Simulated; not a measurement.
# NiO2 (P-3m1): settings compared

One crystal, NiO2, is run at these levels: PBEsol, PBE+D4, PBEsol+D4, RPBE, RPBE+D4; tasks: relaxation of cell and atoms.

All numbers are computed with an electronic-structure code; they aren't measurements. Logs are shortened: lines on timing, memory, paths and dates and some standing lists are left out, and cuts for length are marked.

**1. The crystal as given**

It takes space group P-3m1 (No. 164, trigonal). Conventional cell: a = 2.799 Å, b = 2.799 Å, c = 4.618 Å, α = 90.00°, β = 90.00°, γ = 120.00°. Ni (site symmetry -3m) has 6 O at 1.88 Å as nearest neighbours. O (site symmetry 3m) is surrounded by 3 Ni at 1.88 Å.

The cell comes from a database or a generator and needn't be the stable form of this composition.

**2. Relaxation of cell and atoms, PBEsol, collinear spin, ferromagnetic start**

Contents of input.yaml:

```yaml
crystal:
  lattice:
    - [2.798781865, 0.0, 0.0]
    - [-1.3993909325, 2.4238161948, 0.0]
    - [0.0, 0.0, 4.618273]
  atoms:
    - { symbol: Ni, position: [0.0, 0.0, 0.5], spin: 1.0 }
    - { symbol: O, position: [0.3333333333, 0.6666666667, 0.293961] }
    - { symbol: O, position: [0.6666666667, 0.3333333333, 0.706039] }
hamiltonian:
  xc: pbesol
  pseudopotentials: { kind: paw }
magnetization:
  spin_polarized: true
kpoints:
  mp_grid: { grid: [11, 11, 6] }
scf:
  occupations: { method: fermi_dirac, width: 0.05 }
output:
  forces: true
  stress: true
  eigenvalues: true
relax:
  f_tol: 0.01
  max_steps: 40
  cell: { stress_tol: 0.05 }
```

Potentials or basis: built-in PAW.

Started as:

```console
> dft run input.yaml --threads 2 --pin off --max-ram 5632MiB --backend cpu --events-out ev --progress --plain --runs-dir out
```

The log of the run:

```text
Warning: RAYON_NUM_THREADS=2 ignored (pool sized by the plan → 2); use --threads N
Engine: dft, x86_64-unknown-linux-gnu
Pseudopotentials: kind: paw
Pseudopotential: Ni, paw, valence charge 18, recommended cutoff 420 eV (normal), Ni.paw
Pseudopotential: O, paw, valence charge 6, recommended cutoff 420 eV (normal), O.paw
Functional definition: PBEsol
  exchange = pbesol_x
  correlation = pbesol_c
Crystal: 3 atoms, lattice volume = 31.329 Å³
Basis set: ecut = 420 eV, 603 PW (Γ), exchange–correlation on 40×40×64 points (8 copies of the dense FFT grid, shifted against one another)
Bands: 20, of which v1, the nominal top of the filled ones, is band 15 counted from 1 (14 counted from 0)
Symmetry: 12 space group operations
Space group: P-3m1 (ITA 164), of the structure as read, at distance tolerance 3.2e-5 Å
Magnetic group: BNS 164.85 (UNI 1315), of the structure as read, at distance tolerance 3.2e-5 Å
k-points: 84 of 726
Non-local potential: Ni, projectors of the file, l = 0: 3, l = 1: 2, l = 2: 3, l = 3: 1
Non-local potential: O, projectors of the file, l = 0: 2, l = 1: 2, l = 2: 1
PAW form: soft (Blöchl's): semilocal exchange-correlation on the pseudo side does not see the compensation charge
PAW frozen core: Ni, regenerated for the run's functional, and the local potential with it (the file was generated under x = pbe(κ = 0.804, μ = 0.2195149727645171), c = pbe(β = 0.06672455060314922))
PAW frozen core: O, regenerated for the run's functional, and the local potential with it (the file was generated under x = pbe(κ = 0.804, μ = 0.2195149727645171), c = pbe(β = 0.06672455060314922))
PAW one-centre angular grid: Ni, 590 points (default); XC on 64 Gauss nodes
PAW one-centre angular grid: O, 110 points (default); XC on 64 Gauss nodes
Initial density: superposition of atomic densities (chi_scale 0.1, normalization cell, long waves kept (reshape's long-wave potential 0.19 eV rms))
Starting moments: Σ|m| = 1 μB on 1 of 3 sites
Initial wavefunctions: pseudopotential atomic-orbital guess
Functional: x = pbesol(κ = 0.804, μ = 0.12345679012345678), c = pbesol(β = 0.046)
SCF iter   1: F=—  HF=-6922.379298 eV  |F-HF|=—  |Δ(HF+E_count)|=         —  Δρ=1.37e-1 (↑6.25e-2 ↓1.37e-1)  dr2=8.53e0  dr2_m=8.54e-1  M=0.020 μB ∫|m|=0.617 μB  β_m=0.30  ethr=3.10e-3  ⟨swp⟩=5.6  Hψ=14488  notcnv=0
Mixer restart at iter 1: flushing history
preconditioner: auto → none  [insulator: Δε(μ)=0.149 eV  Ē_g=14.184 eV  σ=0.050 eV  W_gap=0.63  n_scr=8 (ndim 8)  ℏωp=31.1 eV  f_vac=0.147  D(μ)=0.25/eV (n_scr^D=0)  ε∞_Penn≈5.8]
SCF iter   2: F=—  HF=-6924.472491 eV  |F-HF|=—  |Δ(HF+E_count)|=    2.09e0  Δρ=1.14e-1 (↑1.14e-1 ↓5.63e-2)  dr2=3.63e0  dr2_m=6.12e-1  M=0.027 μB ∫|m|=0.461 μB  β_m=0.26  ethr=3.10e-3  ⟨swp⟩=3.9  Hψ=9028  notcnv=0  defer=68
SCF iter   3: F=—  HF=-6923.242680 eV  |F-HF|=—  |Δ(HF+E_count)|=    1.23e0  Δρ=5.37e-2 (↑4.28e-2 ↓5.37e-2)  dr2=3.00e-1  dr2_m=4.43e-1  M=0.005 μB ∫|m|=0.469 μB  β_m=0.22  ethr=3.10e-3  ⟨swp⟩=3.0  Hψ=7291  notcnv=0  defer=43
SCF iter   4: F=—  HF=-6923.712036 eV  |F-HF|=—  |Δ(HF+E_count)|=         —  Δρ=4.11e-2 (↑3.97e-2 ↓4.11e-2)  dr2=7.32e-2  dr2_m=4.04e-1  M=0.000 μB ∫|m|=0.127 μB  β_m=0.49  ethr=1.00e-3  ⟨swp⟩=2.0  Hψ=5208  notcnv=0  defer=42
Mixer restart at iter 4: flushing history
SCF iter   5: F=—  HF=-6923.794126 eV  |F-HF|=—  |Δ(HF+E_count)|=   8.21e-2  Δρ=2.59e-2 (↑2.59e-2 ↓1.95e-2)  dr2=1.43e-2  dr2_m=1.32e-1  M=0.000 μB ∫|m|=0.085 μB  β_m=0.75  ethr=2.44e-4  ⟨swp⟩=2.6  Hψ=5544  notcnv=0  defer=36
SCF iter   6: F=—  HF=-6923.913624 eV  |F-HF|=—  |Δ(HF+E_count)|=   1.19e-1  Δρ=3.38e-2 (↑2.59e-2 ↓3.38e-2)  dr2=8.51e-1  dr2_m=4.61e-3  M=-0.000 μB ∫|m|=0.027 μB  β_m=0.47  ethr=4.76e-5  ⟨swp⟩=3.1  Hψ=8305  notcnv=0  defer=21  recentre
SCF iter   7: F=—  HF=-6923.824755 eV  |F-HF|=—  |Δ(HF+E_count)|=   8.89e-2  Δρ=3.52e-3 (↑3.52e-3 ↓1.78e-3)  dr2=1.11e-3  dr2_m=1.75e-3  M=-0.000 μB ∫|m|=0.024 μB  β_m=0.58  ethr=4.76e-5  ⟨swp⟩=3.1  Hψ=8297  notcnv=0  defer=20
SCF iter   8: F=—  HF=-6923.825010 eV  |F-HF|=—  |Δ(HF+E_count)|=   2.56e-4  Δρ=1.33e-3 (↑4.62e-4 ↓1.33e-3)  dr2=3.52e-4  dr2_m=1.22e-4  M=-0.000 μB ∫|m|=0.009 μB  β_m=0.72  ethr=3.71e-6  ⟨swp⟩=1.7  Hψ=4834  notcnv=0  defer=20
SCF iter   9: F=—  HF=-6923.824988 eV  |F-HF|=—  |Δ(HF+E_count)|=   2.29e-5  Δρ=1.43e-4 (↑1.21e-4 ↓1.43e-4)  dr2=1.34e-6  dr2_m=4.18e-6  M=-0.000 μB ∫|m|=0.002 μB  β_m=0.76  ethr=1.17e-6  ⟨swp⟩=1.8  Hψ=4243  notcnv=0  defer=20
[... 282 lines left out ...]
SCF iter   2: F=—  HF=-6923.841101 eV  |F-HF|=—  |Δ(HF+E_count)|=   2.77e-7  Δρ=1.37e-5 (↑1.37e-5 ↓1.37e-5)  dr2=1.70e-7  dr2_m=2.23e-13  M=-0.000 μB ∫|m|=0.000 μB  β_m=0.30  ethr=3.98e-10  ⟨swp⟩=2.3  Hψ=6129  notcnv=0
SCF iter   3: F=—  HF=-6923.841101 eV  |F-HF|=—  |Δ(HF+E_count)|=   1.92e-8  Δρ=7.55e-6 (↑7.55e-6 ↓7.55e-6)  dr2=9.95e-9  dr2_m=3.02e-13  M=-0.000 μB ∫|m|=0.000 μB  β_m=0.38  ethr=3.98e-10  ⟨swp⟩=2.2  Hψ=4918  notcnv=0
SCF iter   4: F=—  HF=-6923.841101 eV  |F-HF|=—  |Δ(HF+E_count)|=   3.12e-8  Δρ=2.42e-6 (↑2.42e-6 ↓2.42e-6)  dr2=4.03e-9  dr2_m=3.90e-14  M=-0.000 μB ∫|m|=0.000 μB  β_m=0.43  ethr=3.32e-11  ⟨swp⟩=2.0  Hψ=4732  notcnv=0
SCF iter   5: F=—  HF=-6923.841101 eV  |F-HF|=—  |Δ(HF+E_count)|=   5.80e-9  Δρ=9.64e-7 (↑9.60e-7 ↓9.64e-7)  dr2=8.63e-10  dr2_m=8.38e-15  M=-0.000 μB ∫|m|=0.000 μB  β_m=0.71  ethr=1.34e-11  ⟨swp⟩=2.3  Hψ=4597  notcnv=0
SCF iter   6: F=—  HF=-6923.841101 eV  |F-HF|=—  |Δ(HF+E_count)|=   2.24e-9  Δρ=5.75e-7 (↑5.73e-7 ↓5.75e-7)  dr2=3.14e-10  dr2_m=5.57e-16  M=-0.000 μB ∫|m|=0.000 μB  β_m=0.68  ethr=2.88e-12  ⟨swp⟩=2.3  Hψ=5062  notcnv=0
SCF iter   7: F=—  HF=-6923.841101 eV  |F-HF|=—  |Δ(HF+E_count)|=  2.67e-10  Δρ=1.63e-7 (↑1.63e-7 ↓1.63e-7)  dr2=2.41e-11  dr2_m=2.71e-17  M=-0.000 μB ∫|m|=0.000 μB  β_m=0.84  ethr=1.05e-12  ⟨swp⟩=2.4  Hψ=5165  notcnv=0
SCF iter   8: F=-6923.841101 eV  HF=-6923.841101 eV  |F-HF|=1.18e-11  |Δ(HF+E_count)|=  2.09e-11  Δρ=5.44e-8 (↑5.44e-8 ↓5.44e-8)  dr2=2.82e-12  dr2_m=4.40e-18  M=0.000 μB ∫|m|=0.000 μB  ethr=1.00e-12  ⟨swp⟩=5.3  Hψ=15944  notcnv=0
the starting moments were not kept: the SCF closed with an absolute magnetisation of 1.7e-9 μB, where they sum to 1 μB in size (1 site). That is at most 0.1 of that sum. Measured as dr2_m measures the in/out step, that magnetisation stands 1.2e-18 eV from none, at or under the dr2_threshold of 3.0e-11 eV: it is no larger than a step whose dr2_m would equal this threshold.
SCF 19 converged in 8 iterations: F = -6923.841101 eV  dr2 = 2.82e-12
relax step  19: F+E_penalty+E_count = -6923.84110117 eV  Δ(F+E_penalty+E_count) = -5.347e-4 eV  max|allowed force component| = 6.690e-4 eV/Å  Δτ_max = 0.0000 Å  P = +0.014 GPa  Ω = 32.777 Å³  stress off target by 4.32e-2 GPa  SCF on the basis re-selected at this cell (its energy is not comparable with the rows above)  (8 SCF iters)
basis re-selected at this cell: Δ(F+E_penalty+E_count) = -5.347e-4 eV, ΔP = +0.006 GPa vs the last step (what re-selecting the basis moved, of the pressure what is left beyond the Pulay correction that the steps carried, after the strain that the cell walked since its last selection, with what the two solves' SCF thresholds leave and, on support functions, any second-order correction that the steps lacked; it is no measure of the basis error at this ecutwfc). This SCF's stress stands 4.32e-2 GPa from its target on what of the cell is left free (relax.cell.stress_tol is 5.00e-2 GPa) and its largest allowed force component is 6.69e-4 eV/Å (relax.f_tol is 1.00e-2 eV/Å): within both
SCF converged after 8 iterations
Magnetization: 0.0000 μB (15.0000 up, 15.0000 down)
Absolute magnetization: 0.0000 μB (∫|ρ↑−ρ↓|, with the PAW one-centre terms)
Spin contamination: 0.0000 ħ² per cell (⟨S²⟩ above its minimum at these occupations)
Per-site moments (μB) at R_I (Å): [(-5.171934430131813e-10, 0.7667162187921229), (4.2560189398401595e-10, 0.7667162187921233), (4.256020125252875e-10, 0.7667162187921229)]
Free energy (F): -6923.841101 eV
Harris-Foulkes:  -6923.841101 eV  (|F-HF|=1.18e-11)
Internal energy: -6923.841099 eV  (E = F + TS)
E sigma→0 (E₀):  -6923.841100 eV
Entropy (-TS):   -0.000002 eV (-0.001 meV/atom)
Fermi energy:    7.068757 eV
--- Per-component energies (eV) ---
  E_band       = -526.476308
  E_kinetic    = 623.839054
  E_local      = -6515.926241  (includes V_loc(G=0)·N_el)
  E_nonlocal   = 723.380208
  E_hartree    = 2755.025479
  E_xc         = -228.994430
  E_vxc        = -294.698639  (∫ρ·V_xc dr)
  E_paw        = -1887.567002  (= ΣΔE_a)
  E_vpaw       = -573.126380  (= ΣTr[D̂ρ^β])
  E_aug_tail   = 0.004856  (compensation charges beyond the density's cutoff)
  E_ewald      = -2393.870887
  E_core_change = 0.267865  (= ΣΔE_core)
  E_smearing   = -0.000002  (= −TS)
  E_closure    = 0.000000  (closes the sum)
  Σ components = -6923.841101   (vs F -6923.841101, Δ=0.00e0)
--- Forces (eV/Å), atoms counted from 1 ---
  atom   1  Ni    -0.00000000     0.00000000     0.00000000
  atom   2  O     -0.00000000    -0.00000000    -0.00066898
  atom   3  O      0.00000000     0.00000000     0.00066898
  max |Σ_I F_I| component: 2.17e-19 eV/Å
--- Stress (GPa, compression-positive) ---
       -0.000953       0.000000       0.000000
        0.000000      -0.000953       0.000000
        0.000000       0.000000       0.043201
  P = ⅓ Tr σ = 0.0138 GPa (0.138 kbar)
--- Band table (eV; the first three rows and the last of 168) ---
  k-point 0 ↑: bands = ["-97.3949", "-57.9791", "-57.9791", "-57.6925", "-13.2078", "-10.6509", "0.7274", "0.8357", "0.8357", "4.3862", "4.3862", "5.4182", "5.4182", "5.5384", "6.2239", "8.8519", "8.8519", "14.0606", "17.5405", "20.4070"]
  k-point 1 ↑: bands = ["-97.3949", "-57.9791", "-57.9791", "-57.6925", "-13.1949", "-10.6757", "0.8296", "0.8366", "0.8366", "4.3859", "4.3859", "5.2830", "5.4144", "5.4144", "6.3190", "8.8565", "8.8565", "14.3596", "17.4306", "20.1754"]
  k-point 2 ↑: bands = ["-97.3949", "-57.9791", "-57.9791", "-57.6925", "-13.1686", "-10.7257", "0.8385", "0.8385", "1.0549", "4.3853", "4.3853", "4.8444", "5.4067", "5.4067", "6.4205", "8.8659", "8.8659", "15.1399", "16.9918", "19.7596"]
  k-point 83 ↓: bands = ["-97.3891", "-58.0229", "-58.0121", "-57.6835", "-11.0865", "-11.0213", "0.5271", "0.7548", "1.5721", "2.9132", "3.0326", "3.7230", "4.7443", "5.6232", "5.8349", "8.1614", "8.1743", "19.9003", "21.1649", "21.9538"]
--- Relaxed structure (13 steps of the walk, 13 accepted, 6 SCFs on fresh bases) ---
  F+E_penalty+E_count = -6923.84110117 eV   max|allowed force component| = 6.690e-4 eV/Å   (the final SCF, on the basis selected at the relaxed cell)
  cell:  # Å, volume = 32.7768 Å³
    - [2.784461039566861, 0.0, 4.1606549156248e-33]
    - [-1.3922305197834306, 2.4114139961129286, -3.264951957531308e-33]
    - [6.865501202221838e-33, -2.2571510801825223e-33, 4.881498379015534]
  atoms:
    - { symbol: Ni, position: [-9.076982671690398e-36, 7.204382588755338e-35, 0.5] }
    - { symbol: O, position: [0.33333333333333337, 0.6666666666666667, 0.3088821080083999] }
    - { symbol: O, position: [0.6666666666666667, 0.33333333333333337, 0.6911178919915999] }
```

It took 2.8 min on 2 threads of Intel Xeon at 2.50GHz (Skylake/Cascade Lake), shared host; peak memory 0.42 GiB.

Results:

* Free energy: -6923.8411 eV
* Relaxed volume: 10.93 Å³/atom
* Relaxed cell: a = 2.784 Å, b = 2.784 Å, c = 4.881 Å, α = 90.00°, β = 90.00°, γ = 120.00°
* Space group after relaxing (to 0.05 Å): P-3m1 (No. 164)
* Energy gained by relaxing: 5.4 meV/atom
* Ionic steps: 19
* Pressure after relaxing: 0.0 GPa
* Band gap on the k mesh: 1.02 eV, indirect (least direct gap 1.32 eV)
* Net moment: 0.00 μB per cell
* Absolute moment: 0.00 μB per cell

The path:
```
step  energy change (eV)  largest force (eV/Å)  volume (Å³)
   1              0.0000                0.4750        31.33
   2             -0.0091                0.2580        31.49
   3             -0.0127                0.0296        31.63
   4             -0.0133                0.0033        31.54
   5             -0.0150                0.0031        31.54
   6             -0.0140                0.0104        31.76
   7             -0.0128                0.0057        31.97
   8             -0.0128                0.0001        31.96
   9             -0.0156                0.0001        31.96
  10             -0.0146                0.0003        32.16
  11             -0.0137                0.0005        32.30
  12             -0.0160                0.0006        32.30
  13             -0.0151                0.0004        32.46
  14             -0.0147                0.0002        32.53
  15             -0.0162                0.0002        32.53
  16             -0.0154                0.0004        32.67
  17             -0.0162                0.0005        32.67
  18             -0.0156                0.0007        32.78
  19             -0.0161                0.0007        32.78
```

Final structure:
```
CELL_PARAMETERS angstrom
2.78446 0.00000 0.00000
-1.39223 2.41141 0.00000
0.00000 0.00000 4.88150
ATOMIC_POSITIONS crystal
Ni 0.00000 0.00000 0.50000
O 0.33333 0.66667 0.30888
O 0.66667 0.33333 0.69112
```

Caveat: odd divisions of the mesh miss points on the zone boundary, where band edges often lie, so the gap on the mesh can be too wide; the plane-wave basis is chosen anew once the cell has moved, so the energies of steps on either side of that aren't comparable; the pressure holds a Pulay correction of +0.9 GPa for the finite cutoff; the PAW data sets come from PBE, with cores solved anew for the run's functional, which leaves a small shift of forces and pressure; the starting moments weren't kept.

**3. Relaxation of cell and atoms, PBE+D4, collinear spin, ferromagnetic start**

input.yaml: that of step 2 with these lines changed.

```diff
@@ -10,4 +10,5 @@
 hamiltonian:
-  xc: pbesol
+  xc: pbe
   pseudopotentials: { kind: paw }
+  dispersion: d4
 magnetization:
```

Potentials or basis: built-in PAW.

Started as:

```console
> dft run input.yaml --threads 2 --pin off --max-ram 5632MiB --backend cpu --events-out ev --progress --plain --runs-dir out
```

It took 98 s on 2 threads of Intel Xeon at 2.50GHz (Skylake/Cascade Lake), shared host; peak memory 0.42 GiB.

It converged, with:

| Item | Value |
| --- | --- |
| Free energy | -6972.3281 eV |
| Relaxed volume | 10.00 Å³/atom |
| Relaxed cell | a = 2.817 Å, b = 2.817 Å, c = 4.367 Å, α = 90.00°, β = 90.00°, γ = 120.00° |
| Space group after relaxing (to 0.05 Å) | P-3m1 (No. 164) |
| Energy gained by relaxing | 3.7 meV/atom |
| Ionic steps | 11 |
| Pressure after relaxing | 0.0 GPa |
| Band gap on the k mesh | 0.84 eV, indirect (least direct gap 1.09 eV) |
| Net moment | 0.00 μB per cell |
| Absolute moment | 0.00 μB per cell |

The path:
```tsv
step	energy change (eV)	largest force (eV/Å)	volume (Å³)
1	0.0000	0.0257	31.33
2	-0.0103	0.0020	30.72
3	-0.0141	0.0166	30.31
4	-0.0138	0.0084	30.37
5	-0.0139	0.0052	30.36
6	-0.0105	0.0048	30.36
7	-0.0126	0.0016	30.05
8	-0.0125	0.0000	30.08
9	-0.0110	0.0001	30.08
10	-0.0114	0.0018	30.01
11	-0.0111	0.0017	30.01
```

Final structure:
```
Ni O
1.0
     2.81705    0.00000    0.00000
    -1.40852    2.43964    0.00000
     0.00000    0.00000    4.36695
Ni O
1 2
Direct
  0.00000 0.00000 0.50000
  0.33333 0.66667 0.28491
  0.66667 0.33333 0.71509
```

Levels at points of the mesh, in eV from the valence-band top:
Spin up:
| k point | band 13 | band 14 | band 15 | band 16 | band 17 | band 18 |
| --- | --- | --- | --- | --- | --- | --- |
| (0.00, 0.00, 0.00) | -1.12 | -0.54 | -0.47 | 2.14 | 2.14 | 7.75 |
| (0.00, 0.00, -0.50) | -1.20 | -1.20 | -0.11 | 2.21 | 2.21 | 9.91 |
Spin down:
| k point | band 11 | band 12 | band 13 | band 14 | band 15 | band 16 | band 17 | band 18 | band 19 | band 20 |
| --- | --- | --- | --- | --- | --- | --- | --- | --- | --- | --- |
| (0.00, 0.00, 0.00) | -2.15 | -1.12 | -1.12 | -0.54 | -0.47 | 2.14 | 2.14 | 7.75 | 11.03 | 16.03 |
| (0.00, 0.00, -0.50) | -2.16 | -2.16 | -1.20 | -1.20 | -0.11 | 2.21 | 2.21 | 9.91 | 10.10 | 15.32 |

Caveat: odd divisions of the mesh miss points on the zone boundary, where band edges often lie, so the gap on the mesh can be too wide; the plane-wave basis is chosen anew once the cell has moved, so the energies of steps on either side of that aren't comparable; the pressure holds a Pulay correction of +0.9 GPa for the finite cutoff; the starting moments weren't kept.

**4. Relaxation of cell and atoms, PBEsol+D4, collinear spin, ferromagnetic start**

input.yaml: that of step 3 with these lines changed.

```diff
@@ -10,3 +10,3 @@
 hamiltonian:
-  xc: pbe
+  xc: pbesol
   pseudopotentials: { kind: paw }
```

Started as:

```console
> dft run input.yaml --threads 2 --pin off --max-ram 5632MiB --backend cpu --events-out ev --progress --plain --runs-dir out
```

It took 95 s on 2 threads of Intel Xeon at 2.50GHz (Skylake/Cascade Lake), shared host; peak memory 0.42 GiB.

Results (log left out):

* Free energy: -6924.1830 eV
* Relaxed volume: 9.68 Å³/atom
* Relaxed cell: a = 2.785 Å, b = 2.785 Å, c = 4.322 Å, α = 90.00°, β = 90.00°, γ = 120.00°
* Space group after relaxing (to 0.05 Å): P-3m1 (No. 164)
* Energy gained by relaxing: 8.6 meV/atom
* Ionic steps: 11
* Pressure after relaxing: 0.0 GPa
* Band gap on the k mesh: 0.80 eV, indirect (least direct gap 1.08 eV)
* Net moment: 0.00 μB per cell
* Absolute moment: 0.00 μB per cell

Step by step:
| step | energy change (eV) | largest force (eV/Å) | volume (Å³) |
| --- | --- | --- | --- |
| 1 | 0.0000 | 0.4688 | 31.33 |
| 2 | -0.0212 | 0.2696 | 30.38 |
| 3 | -0.0331 | 0.0056 | 29.35 |
| 4 | -0.0314 | 0.0004 | 29.65 |
| 5 | -0.0317 | 0.0002 | 29.62 |
| 6 | -0.0246 | 0.0004 | 29.62 |
| 7 | -0.0288 | 0.0057 | 29.08 |
| 8 | -0.0283 | 0.0007 | 29.15 |
| 9 | -0.0257 | 0.0007 | 29.15 |
| 10 | -0.0266 | 0.0003 | 29.03 |
| 11 | -0.0258 | 0.0003 | 29.03 |

Final structure:
```
Ni O
1.0
     2.78505    0.00000    0.00000
    -1.39253    2.41193    0.00000
     0.00000    0.00000    4.32168
Ni O
1 2
Direct
  0.00000 0.00000 0.50000
  0.33333 0.66667 0.28476
  0.66667 0.33333 0.71524
```

Levels at points of the mesh, in eV from the valence-band top:
Spin up:
```
            k point  band 11  band 12  band 13  band 14  band 15  band 16  band 17  band 18  band 19  band 20
 (0.00, 0.00, 0.00)    -2.27    -1.23    -1.23    -0.64    -0.49     2.17     2.17     7.82    10.93    16.15
(0.00, 0.00, -0.50)    -2.27    -2.27    -1.31    -1.31    -0.10     2.25     2.25    10.09    10.09    15.13
```
Spin down:
```tsv
k point	band 13	band 14	band 15	band 16	band 17	band 18
(0.00, 0.00, 0.00)	-1.23	-0.64	-0.49	2.17	2.17	7.82
(0.00, 0.00, -0.50)	-1.31	-1.31	-0.10	2.25	2.25	10.09
```

Caveat: odd divisions of the mesh miss points on the zone boundary, where band edges often lie, so the gap on the mesh can be too wide; the plane-wave basis is chosen anew once the cell has moved, so the energies of steps on either side of that aren't comparable; the pressure holds a Pulay correction of +1.0 GPa for the finite cutoff; the PAW data sets come from PBE, with cores solved anew for the run's functional, which leaves a small shift of forces and pressure; the starting moments weren't kept.

(Part 1 of 2 ends here.)
